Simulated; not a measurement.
# Ca3GeN: from a guess to a relaxed structure

Method: DFT PBE, scalar-relativistic, plane waves, PAW. Cutoff 420 eV, Gaussian smearing, Γ-centred meshes. Cell and atoms relax first on a coarse mesh and then on a finer one. In between, the cell is made exact in the group found at 0.06 Å. In metals the finer mesh still leaves noise of several meV/atom or more. The steps can't lower the symmetry of their start. No spin polarisation.

Recipe of this trial structure of Ca3GeN: random cell by space group and Wyckoff sites (P3m1, No. 156). The dimensions are guesses.

```
Ca Ge N
1.0
     4.60517    0.00000    0.00000
    -2.30259    3.98820    0.00000
     0.00000    0.00000    6.17682
Ca Ge N
3 1 1
Direct
  0.00000 0.00000 0.51730
  0.66667 0.33333 0.25279
  0.00000 0.00000 0.05378
  0.33333 0.66667 0.75585
  0.66667 0.33333 0.71645
```

The zero of energy is the elements' standard structures at the same level (N₂ as a molecule); no fitted shifts are applied.

Task: Which structure results?

Result: The symmetry goes from P3m1 (No. 156) to P-6m2 (No. 187). The volume per atom grows by 19.5 %, from 22.7 to 27.1 Å³. The shortest distance goes from 2.67 Å (Ge–N) to 2.22 Å (Ge–N). The energy falls by about 0.83 eV/atom (the start's value is from the coarse mesh). The end is written in a standard setting, so origin, axes and order of atoms can differ from the start's. Conventional cell: a = 3.844 Å, c = 10.589 Å. Ca on a site of symmetry 3m is surrounded by 3 Ge at 2.97 Å, 3 N at 2.97 Å and 10 Ca at 3.84–4.00 Å; Ca on a site of symmetry -6m2 is surrounded by 12 Ca at 3.84–4.00 Å; Ge has 3 N at 2.22 Å and 6 Ca at 2.97 Å; N has 3 Ge at 2.22 Å and 6 Ca at 2.97 Å.

```
Ca Ge N
1.0
     3.84417    0.00000    0.00000
    -1.92208    3.32915    0.00000
     0.00000    0.00000   10.58919
Ca Ge N
3 1 1
Direct
  0.00000 0.00000 0.31430
  0.66667 0.33333 0.00000
  0.00000 0.00000 0.68570
  0.33333 0.66667 0.50000
  0.66667 0.33333 0.50000
```

Task: Give its energy and gap.

Result:

| Quantity | Value |
| --- | --- |
| Formation energy | +0.01 eV/atom |
| Gap on the 12×12×4 mesh of the 5-atom cell | 0 eV (a metal) |

The formation energy is too near zero to say whether this cell lies below the elements.

The last run used Gaussian smearing of 0.10 eV. The k mesh leaves some 4 meV/atom of noise in the energy of each metallic cell. The cell is a metal run without spin; a magnetic state may lie lower. Symmetry constrained the relaxation, so the result can be a saddle point. In all, the 3 runs took 2.2 min on 1 thread of AMD EPYC 9R45 96-Core Processor (Zen 5), on a shared host. Another cell of Ca3GeN relaxed alike, in Pm-3m (a cell as deposited in COD), lies 0.74 eV/atom lower, so this cell isn't the stable form at this level.
